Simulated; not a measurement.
TaPbSe$_{2}$: settings compared

input.yaml:

```yaml
crystal:
  lattice:
    - [3.407579, 0.0, 0.0]
    - [-1.70379, 2.951053, 0.0]
    - [0.0, 0.0, 9.26188]
  atoms:
    - { symbol: Ta, position: [0.3333, 0.6667, 0.5] }
    - { symbol: Se, position: [0.0, 0.0, 0.31] }
    - { symbol: Se, position: [0.0, 0.0, 0.69] }
    - { symbol: Pb, position: [0.0, 0.0, 0.0] }
  symmetry: { tolerance: 0.0003 }
kpoints:
  mp_grid: { grid: [6, 6, 2], shift: [0, 0, 0] }
magnetization:
  spin_polarized: false
scf:
  occupations: { method: fermi_dirac, width: 0.1356 }
hamiltonian:
  pseudopotentials: { kind: paw }
  xc: pbe
  hubbard:
    projectors: all-electron-ortho-atomic
    sites: [{ species: Ta, l: d, u_eff: 2.76 }]
basis:
  ecutwfc: 420
output:
  forces: true
  stress: true
  eigenvalues: true
relax:
  max_steps: 40
  cell: {}
```

The command:

```bash
dft run input.yaml --threads 1 --pin off --max-ram 2560MiB --backend cpu --events-out ev --progress --plain --runs-dir out
```

Origin of the cell: a database entry, scaled a little.

Output of this run (shortened):

```
Warning: the atoms were moved onto the symmetric positions of the space group found under crystal.symmetry.tolerance 3.0e-4 (fractional; no operation is sought that the atoms, as they stand i […]
Ta: projections on atomic orbitals take those of the free atom [Kr 4d10 4f14] 5s2 5p6 5d3 6s2, of charge +0.00 (hamiltonian.pseudopotentials.projection_atoms); the dataset's partial waves lea […]
Se: projections on atomic orbitals take those of the free atom [Ar] 3d10 4s2 4p4, of charge +0.00 (hamiltonian.pseudopotentials.projection_atoms); the dataset's partial waves leave at most 2. […]
Pb: projections on atomic orbitals take those of the free atom [Xe 4f14] 5d10 6s2 6p2, of charge +0.00 (hamiltonian.pseudopotentials.projection_atoms); the dataset's partial waves leave at mo […]
band count auto-derived: 37 (N_el = 59.0; filled up to band 30; 36 by the electrons, moments and atoms)
Pseudopotentials: kind: paw
Pseudopotential: Ta, paw, valence charge 13, recommended cutoff 420 eV (normal), Ta.paw
Pseudopotential: Se, paw, valence charge 16, recommended cutoff 420 eV (normal), Se.paw
Pseudopotential: Pb, paw, valence charge 14, recommended cutoff 420 eV (normal), Pb.paw
Functional definition: PBE
  exchange = pbe_x(kappa = kappa, mu = beta*pi^2/3)
  correlation = pbe_c(beta = beta)
[… 12 lines left out …]
Initial density: superposition of atomic densities (chi_scale 0.1, normalization cell, long waves of neutral atoms under a Hubbard term (reshape's long-wave potential 0.60 eV rms, cloud 3.16 Å wide))
Functional: x = pbe(κ = 0.804, μ = 0.219515), c = pbe(β = 0.066725)
SCF iter   1: F=—  HF=-32781.004644 eV  Δρ=8.57e-2  dr2=5.52e1
SCF iter   2: F=—  HF=-32777.631480 eV  Δρ=3.30e-2  dr2=1.23e1
SCF iter   3: F=—  HF=-32776.462542 eV  Δρ=1.81e-2  dr2=4.00e0
SCF iter   4: F=—  HF=-32776.065213 eV  Δρ=9.90e-3  dr2=2.24e-1
SCF iter   5: F=—  HF=-32776.035403 eV  Δρ=3.77e-3  dr2=2.44e-2
SCF iter   6: F=—  HF=-32776.035344 eV  Δρ=1.69e-3  dr2=2.16e-2
SCF iter   7: F=—  HF=-32776.034593 eV  Δρ=6.06e-4  dr2=4.78e-4
SCF iter   8: F=—  HF=-32776.034616 eV  Δρ=1.78e-4  dr2=5.58e-5
SCF iter   9: F=—  HF=-32776.034627 eV  Δρ=5.61e-5  dr2=8.63e-6
SCF iter  10: F=—  HF=-32776.034626 eV  Δρ=1.30e-5  dr2=5.15e-7
SCF iter  11: F=-32776.034626 eV  HF=-32776.034626 eV  Δρ=4.61e-6  dr2=2.83e-8
relax step   1: F+E_penalty+E_count = -32776.034626 eV  Δ(F+E_penalty+E_count) = +0.000e0 eV  max|allowed force component| = 1.401e0 eV/Å  Δτ_max = 0.0000 Å  P = +2.601 GPa  Ω = 93.137 Å³  (1 […]
relax step   2: F+E_penalty+E_count = -32776.194529 eV  Δ(F+E_penalty+E_count) = -1.599e-1 eV  max|allowed force component| = 1.025e0 eV/Å  Δτ_max = 0.1949 Å  P = +2.525 GPa  Ω = 100.310 Å³ […]
relax step   3: F+E_penalty+E_count = -32776.277457 eV  Δ(F+E_penalty+E_count) = -8.293e-2 eV  max|allowed force component| = 3.156e-2 eV/Å  Δτ_max = 0.0574 Å  P = +0.177 GPa  Ω = 100.162 Å³ […]
relax step   4: F+E_penalty+E_count = -32776.278027 eV  Δ(F+E_penalty+E_count) = -5.699e-4 eV  max|allowed force component| = 1.001e-2 eV/Å  Δτ_max = 0.0043 Å  P = +0.063 GPa  Ω = 100.457 Å³ […]
relax step   5: F+E_penalty+E_count = -32776.278080 eV  Δ(F+E_penalty+E_count) = -5.242e-5 eV  max|allowed force component| = 1.597e-3 eV/Å  Δτ_max = 0.0023 Å  P = -0.020 GPa  Ω = 100.642 Å³ […]
relax step   6: F+E_penalty+E_count = -32776.279435 eV  Δ(F+E_penalty+E_count) = -1.356e-3 eV  max|allowed force component| = 1.942e-3 eV/Å  Δτ_max = 0.0000 Å  P = -0.014 GPa  Ω = 100.642 Å³  stress off target by 2.55e-2 GPa […]
SCF 6 converged in 8 iterations: F = -32776.279435 eV  dr2 = 5.35e-12
basis re-selected at this cell: Δ(F+E_penalty+E_count) = -1.356e-3 eV, ΔP = +0.006 GPa vs the last step (what re-selecting the basis moved, of the pressure what is left beyond the Pulay corre […]
SCF converged after 8 iterations
Free energy (F): -32776.279435 eV
Harris-Foulkes:  -32776.279435 eV  (|F-HF|=0.00e0)
Internal energy: -32776.198569 eV  (E = F + TS)
E sigma→0 (E₀):  -32776.239002 eV
Entropy (-TS):   -0.080866 eV (-20.217 meV/atom)
Fermi energy:    10.794512 eV
--- Per-component energies (eV) ---
  E_band       = -947.476149
  E_kinetic    = 891.396488
  E_local      = -7786.207887  (includes V_loc(G=0)·N_el)
  E_nonlocal   = -828.194390
  E_hartree    = 3658.266173
  E_xc         = -648.128462
  E_vxc        = -533.547724  (∫ρ·V_xc dr)
  E_hubbard    = 3.283737  (on-site DFT+U / exact-exchange correction)
  E_vhub       = 1.110791  (the Hubbard potential's part of the band-sum identity)
  E_paw        = -22624.000167  (= ΣΔE_a)
  E_vpaw       = -8.564998  (= ΣTr[D̂ρ^β])
  E_aug_tail   = -0.000855  (compensation charges beyond the density's cutoff)
  E_ewald      = -5442.613205
  E_smearing   = -0.080866  (= −TS)
  Σ components = -32776.279435   (vs F -32776.279435, Δ=0.00e0)
--- Forces (eV/Å), atoms counted from 1 ---
  atom   1  Ta     0.000000     0.000000    -0.000000
  atom   2  Se     0.000000     0.000000     0.001942
  atom   3  Se     0.000000     0.000000    -0.001942
  atom   4  Pb    -0.000000    -0.000000     0.000000
  max |Σ_I F_I| component: 1.56e-16 eV/Å
--- Stress (GPa, compression-positive) ---
       -0.025479       0.000000      -0.000000
        0.000000      -0.025479       0.000000
       -0.000000       0.000000       0.008307
  P = ⅓ Tr σ = -0.0142 GPa (-0.142 kbar)
Occupation matrices written to <dir>
--- Relaxed structure (5 steps of the walk, 5 accepted, 1 SCFs on fresh bases) ---
  F+E_penalty+E_count = -32776.279435 eV   max|allowed force component| = 1.942e-3 eV/Å   (the final SCF, on the basis selected at the relaxed cell)
  cell:  # Å, volume = 100.6423 Å³
    - [3.485972, 2.953e-7, -3.501e-18]
    - [-1.742986, 3.018940, 1.750e-18]
    - [-9.517e-18, 0.0, 9.563182]
  atoms:
    - { symbol: Ta, position: [0.333333, 0.666667, 0.500000] }
    - { symbol: Se, position: [1.772e-17, 0.0, 0.325552] }
    - { symbol: Se, position: [1.928e-17, 0.0, 0.674448] }
    - { symbol: Pb, position: [1.850e-17, 0.0, 0.0] }
```

The same input was run again with these changes:

1. `scf.algorithm` default → density_mixing
2. `hamiltonian.dispersion` default → d3bj; `scf.eigensolver.kind` default → davidson
3. `hamiltonian.xc` pbe → lda; `kpoints.mp_grid.grid` [6, 6, 2] → [5, 5, 2]
4. `scf.max_iter` default → 1

```json
{"run": "base", "end": "converged", "SCF iterations": "44", "volume (Å³/atom)": "25.16", "max force component (eV/Å)": "0.002", "moment (μB)": "–", "ΔE(σ→0) (meV/atom)": "0"}
{"run": "1", "end": "converged", "SCF iterations": "44", "volume (Å³/atom)": "25.16", "max force component (eV/Å)": "0.002", "moment (μB)": "–", "ΔE(σ→0) (meV/atom)": "0.00"}
{"run": "2", "end": "converged", "SCF iterations": "48", "volume (Å³/atom)": "24.02", "max force component (eV/Å)": "0.001", "moment (μB)": "–", "ΔE(σ→0) (meV/atom)": "–"}
{"run": "3", "end": "converged", "SCF iterations": "43", "volume (Å³/atom)": "23.34", "max force component (eV/Å)": "0.001", "moment (μB)": "–", "ΔE(σ→0) (meV/atom)": "–"}
{"run": "4", "end": "SCF not converged", "SCF iterations": "1", "volume (Å³/atom)": "–", "max force component (eV/Å)": "–", "moment (μB)": "–", "ΔE(σ→0) (meV/atom)": "–"}
```

Energies are compared only where functional, datasets, charge and starting cell are the same.

Not properties of the system: run 3 (too coarse or loose: `kpoints.mp_grid.grid` = [5, 5, 2]).

Caveats of the base run: no moments, though an odd count or open d shells may carry them; no spin-orbit coupling, though heavy elements are present; the k mesh is coarse if the cell is a metal; the relaxation held the start's symmetry, so the end may be a saddle point.

Run 2: the relaxed geometry lies near a switch of the dispersion coefficients.

The base run took 16 s of wall time on 1 CPU thread(s) of a shared host, from the program's own first density.
